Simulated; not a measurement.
AlPt:

```
Pt Al
1.0
     3.09155    0.00000    0.00000
     0.00000    3.09155    0.00000
     0.00000    0.00000    3.09155
Pt Al
1 1
Direct
  0.50000 0.50000 0.50000
  0.00000 0.00000 0.00000
```

Measurements of this composition are mostly on another form, of space group No. 198.

```yaml
Program: an electronic-structure code
Task: single point
Functional: PBE
Potentials_or_basis: all-electron LAPW, scalar-relativistic
Cutoff: 229 eV (chosen from the basis error)
Basis_error_allowed: 0.001 eV/atom
k_mesh: 9 × 9 × 9
Occupations: fermi-dirac, width 0.05 eV
Spin: no spin polarisation
```

On this cell: pressure -0.2 GPa; largest force zero by symmetry; band gap on the k mesh none (metal or under the smearing width).

The same run follows on a disturbed copy (atoms moved at random, drawn with an rms of 0.05 Å):

```
Pt Al
1.0
     3.09155    0.00000    0.00000
     0.00000    3.09155    0.00000
     0.00000    0.00000    3.09155
Pt Al
1 1
Direct
  0.50628 0.51970 0.49067
  0.99902 0.99472 0.00385
```

Q: What changes?

A: The energy (extrapolated to zero smearing) moves by +7.7 meV/atom; pressure 0.3 GPa; largest force 0.346 eV/Å; band gap on the k mesh none (metal or under the smearing width).

Forces in eV/Å, atoms in the order of the input:
```
Pt  -0.088 -0.295  0.159
Al   0.088  0.295 -0.159
```

Stress tensor (GPa, compression positive):
```
 0.37  0.22 -0.12
 0.22  0.13 -0.40
-0.12 -0.40  0.32
```

Time and hardware: of two timed runs behind this (PBE single point; inputs of 2 atoms), the shorter needed 11 s of wall time and the longer 3.1 min, on one thread of Arm Neoverse V1. Launch command: `dft run input.yaml --threads 1 --pin off --max-ram 3072MiB --backend cpu --events-out ev --progress --plain --runs-dir out`. The hosts were shared, so the times are rough. The program was a development build.
